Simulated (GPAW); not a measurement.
Runs of GPAW 26.7.0 on TaTi. Symmetry: Cmmm, No. 65, orthorhombic system. Conventional cell: a = 3.266 Å, b = 4.595 Å, c = 4.684 Å, α = 90.00°, β = 90.00°, γ = 90.00°. Ta (site symmetry mmm) has 4 Ta at 2.82 Å and 4 Ti at 2.86 Å as nearest neighbours. Ti (site symmetry mmm) is surrounded by 4 Ti at 2.82 Å and 4 Ta at 2.86 Å. The cell comes from a database or a generator and needn't be the stable form of this composition.

| task | level | potentials or basis | spin | k mesh | band path | band points | spin axis theta (degrees) | spin axis phi (degrees) | soc after scf | pressure (GPa) |
| --- | --- | --- | --- | --- | --- | --- | --- | --- | --- | --- |
| band structure | LDA | the program's PAW data sets (release 1.2.1) made for this functional, pw | off | 8 × 8 × 5 | GXSRAZGYX1A1TY,ZT | 60 | - | - | - | -9.8 |
| band structure | PBEsol | PAW data sets generated in the run's folder for this functional, pw | SOC, no magnetisation | 10 × 10 × 6 | GXSRAZGYX1A1TY,ZT | 60 | 0 | 0 | second variation | -4.4 |
| single point | PBEsol | PAW data sets generated in the run's folder for this functional, pw | off | 10 × 10 × 6 | - | - | - | - | - | -4.4 |
| band structure | PBEsol | PAW data sets generated in the run's folder for this functional, pw | off | 8 × 8 × 5 | GXSRAZGYX1A1TY,ZT | 60 | - | - | - | (a) |

Alike in all rows: cell as given; cutoff (eV) 600; smearing fermi-dirac 0.05 eV.

Estimate the missing entries.

(a) -4.7.

Caveats: spin-orbit coupling was added after a scalar SCF, so levels and gaps hold it while energy, forces, pressure and moments don't (some runs).

Not every run made on this cell is shown here.

Wall time of the runs with 2 atoms in the input: PBEsol single point, 30 s; LDA band structure, 38 s; PBEsol band structure (2 runs), 24 to 72 s each. They ran on one thread of AMD EPYC 9R45 (Zen 5) or Arm Neoverse V2. Each time covers all that its run computed. The hosts were shared, so the times are rough.
